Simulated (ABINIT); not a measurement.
The system is PtS.

```
Pt S
1.0
     3.49446    0.00000    0.00000
     0.00000    3.49446    0.00000
     0.00000    0.00000    6.11629
Pt S
2 2
Direct
  0.00000 0.50000 0.00000
  0.50000 0.00000 0.50000
  0.00000 0.00000 0.25000
  0.00000 0.00000 0.75000
```

The cell comes from a database or a generator and needn't be the stable form of this composition.

| Quantity | Value |
| --- | --- |
| Program | ABINIT 10.8.3 (patched build) |
| Task | relaxation of cell and atoms |
| Functional | LDA |
| Potentials or basis | JTH PAW LDA v2.0 |
| Cutoff | 544 eV |
| k mesh | 8 × 8 × 5 |
| Occupations | fermi-dirac, width 0.05 eV |
| Spin | no spin polarisation |

At the start: pressure -5.2 GPa; volume 18.67 Å³/atom.

Problem. Where does the relaxation end?

Solution. Over 8 steps the energy falls by 10.4 meV/atom and the volume is 18.04 Å³/atom (-3.4 %); space group P4_2/mmc (No. 131, to 0.05 Å).

Step by step:
| step | energy change (eV) | largest force (eV/Å) | pressure (GPa) | volume (Å³) |
| --- | --- | --- | --- | --- |
| 1 | 0.0000 | 0.0000 | -5.23 | 74.69 |
| 2 | -0.0304 | 0.0000 | -2.77 | 73.50 |
| 3 | -0.0410 | 0.0000 | 0.12 | 72.23 |
| 4 | -0.0412 | 0.0000 | -0.03 | 72.28 |
| 5 | -0.0416 | 0.0000 | -0.20 | 72.30 |
| 6 | -0.0418 | 0.0000 | -0.16 | 72.24 |
| 7 | -0.0418 | 0.0000 | -0.04 | 72.17 |
| 8 | -0.0418 | 0.0000 | 0.00 | 72.15 |

Final structure:
```
CELL_PARAMETERS angstrom
3.44979 0.00000 0.00000
0.00000 3.44979 0.00000
0.00000 0.00000 6.06285
ATOMIC_POSITIONS crystal
Pt 0.00000 0.50000 0.00000
Pt 0.50000 0.00000 0.50000
S 0.00000 0.00000 0.25000
S 0.00000 0.00000 0.75000
```

Caveat: the atomic spheres overlap.

Timing: a run of the LDA cell relaxation behind this (4 atoms in its input) took 11 min (wall time) on one thread of Arm Neoverse V1. The command was `abinit run.abi > log 2>&1`. The host was shared, so the time is rough.
